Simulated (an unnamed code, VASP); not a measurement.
## Cd: VASP and the unnamed code over several settings

```
Cd
1.0
     2.91806    0.00000    0.00000
    -1.45903    2.52711    0.00000
     0.00000    0.00000    5.50297
Cd
2
Direct
  0.66667 0.33333 0.75000
  0.33333 0.66667 0.25000
```

Change from the starting cell: volume scaled by 0.94.

Single points on this cell with VASP 6.6.1 and the unnamed code. Each row is one pair of runs. Alike in all rows: spin: off; k mesh: 10 × 10 × 5; smearing: fermi-dirac, width 0.05 eV; VASP's potentials, cutoff: VASP PAW PBE potentials, release 64 (Cd), 520 eV.

```tsv
level	unnamed code's potentials, cutoff	gap on the k mesh at the Fermi level (eV), VASP	gap on the k mesh at the Fermi level (eV), the unnamed code	pressure (GPa), VASP	pressure (GPa), the unnamed code	largest component of the traceless stress (GPa), VASP	largest component of the traceless stress (GPa), the unnamed code
PBE	unnamed-code PAW, 420 eV	none	none	7.9	7.4	2.66	2.47
PBE	unnamed-code PAW earlier set, 620 eV	none	none	7.9	7.5	2.66	2.47
PBE	SSSP efficiency PAW, 1361 eV	none	none	7.9	7.4	2.66	2.46
PBE	SPMS NC, 653 eV	none	none	7.9	7.5	2.66	2.50
PBE	PseudoDojo standard (PBE files), 1388 eV	none	none	7.9	7.6	2.66	2.48
PBE	PseudoDojo stringent (PBE files), 1633 eV	none	none	7.9	7.5	2.66	2.47
PBE	unnamed-code NC, 1071 eV	none	?	7.9	?	2.66	?
```

Question: Fill in what the unnamed code gave in row 7.

Answer: gap on the k mesh at the Fermi level (eV): none; pressure (GPa): 7.5; largest component of the traceless stress (GPa): 2.48.

A gap of «none» marks a metal or a gap that the smearing closes.

Caveats: the pressure holds a Pulay correction of +0.5 GPa for the finite cutoff (unnamed code).

Wall times: PBE single point in the unnamed code (7 runs), 2.3 to 5.5 s each on 1 to 2 threads. They ran on various Arm Neoverse and Intel Xeon processors. Each time covers all that its run computed. The hosts were shared with other jobs. The unnamed code was a development build.
